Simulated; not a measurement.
## AlP with Si replacing P: gradients before and after relaxing the atoms

Start: a supercell of AlP (zinc blende type, F-43m) built from an entry of the Crystallography Open Database (COD) (the entry's cell lengths or inner coordinates differ somewhat from later room-temperature determinations), with all atoms left at the host's positions.

Space group F-43m (No. 216); a = 16.3530 Å.

| site | Wyckoff | site symmetry | x | y | z |
| --- | --- | --- | --- | --- | --- |
| Al1 | 16e | .3m | 0.4167 | 0.0833 | 0.4167 |
| Al3 | 24g | 2.mm | 0.7500 | 0.0833 | 0.7500 |
| Al5 | 48h | ..m | 0.7500 | 0.9167 | 0.5833 |
| Al14 | 4d | -43m | 0.7500 | 0.7500 | 0.7500 |
| Al18 | 16e | .3m | 0.0833 | 0.5833 | 0.9167 |
| Si | 4a | -43m | 0.5000 | 0.0000 | 0.5000 |
| P29 | 48h | ..m | 0.6667 | 0.0000 | 0.6667 |
| P32 | 16e | .3m | 0.8333 | 0.8333 | 0.6667 |
| P36 | 16e | .3m | 0.1667 | 0.6667 | 0.8333 |
| P42 | 24f | 2.mm | 0.0000 | 0.6667 | 0.0000 |

One atom of each set is listed; the run and its k-mesh use a cell of 54 atoms with edges of 11.56, 11.56, 11.56 Å.

The numbers come from a DFT calculation (PBE, plane waves and PAW, scalar-relativistic, 420 eV cutoff, Γ-centred 2×2×2 k-points, Fermi–Dirac smearing 0.01 eV, cell charge -1).

The largest force at the start is 0.26 eV/Å. Relaxing the ions at fixed cell moves them by 0.016 Å at most (atom 29, P) and 0.010 Å rms.

| site | moved (Å) | first shell before | first shell after | V_zz before (10²¹ V/m²) | η before |
| --- | --- | --- | --- | --- | --- |
| Al1 | 0.005 | 1 Si at 2.36 Å, 3 P at 2.36 Å | 1 Si at 2.36 Å, 3 P at 2.37 Å | -2.37 | 0.00 |
| Al3 | 0.009 | 4 P at 2.36 Å | 4 P at 2.34–2.36 Å | 0.24 | 0.10 |
| Al5 | 0.013 | 4 P at 2.36 Å | 4 P at 2.36–2.37 Å | 0.14 | 0.98 |
| Al18 | 0.003 | 4 P at 2.36 Å | 4 P at 2.36 Å | -0.026 | 0.00 |
| Si | 0.000 | 4 Al at 2.36 Å | 4 Al at 2.36 Å | 0.00 | – |
| P29 | 0.016 | 4 Al at 2.36 Å | 4 Al at 2.34–2.37 Å | -1.05 | 0.20 |
| P32 | 0.003 | 4 Al at 2.36 Å | 4 Al at 2.36 Å | 0.25 | 0.00 |
| P36 | 0.004 | 4 Al at 2.36 Å | 4 Al at 2.36 Å | 0.27 | 0.00 |
| P42 | 0.003 | 4 Al at 2.36 Å | 4 Al at 2.36–2.37 Å | 0.11 | 0.15 |

Task: How do the gradients change?

Result: 

```
site  V_zz after  η after  change of V_zz
 Al1       -2.46     0.00           -0.09
 Al3        0.42     0.41           +0.18
 Al5       -0.25     0.65               –
Al18      -0.046     0.00           -0.02
  Si        0.00        –            0.00
 P29       -1.00     0.22           +0.05
 P32        0.16     0.00           -0.09
 P36        0.19     0.00           -0.08
 P42      -0.086     0.64               –
```

The largest change of V_zz along a kept axis is on Al3, from 0.24 to 0.42. In per cent, |V_zz| changes by +4 on Al, -4 on P (all sites that start above 0.5). Where |V_zz| stays above 0.1 and the axes keep their order, η moves most on Al3, from 0.10 to 0.41. On Al5, P42 the largest principal value lies along another axis in the second run, so the two V_zz can't be compared directly. Other sites without a gradient aren't listed.

The defect repeats with the cell of 54 atoms, so it feels its images: sites between two images don't show the values beside a lone defect, and zeros or small values of η there can come from the images' arrangement. A uniform background compensates the cell's charge.
Before: The neighbours have not yet relaxed around the defect (largest force 0.26 eV/Å), so a real crystal will differ.
After: The relaxation keeps the site symmetry -43m of the start, so the impurity can't leave its site; a start off the site could end lower.

Timing: of two timed runs behind this (inputs of 54 atoms), the shorter took 43 s of wall time and the longer 69 s, on one thread of Intel Xeon Platinum 8488C (Sapphire Rapids). Launch command: `dft run input.yaml --threads 1 --pin off --max-ram 3072MiB --backend cpu --events-out ev --progress --plain --runs-dir out`. The machines were shared, and the program was a development build.
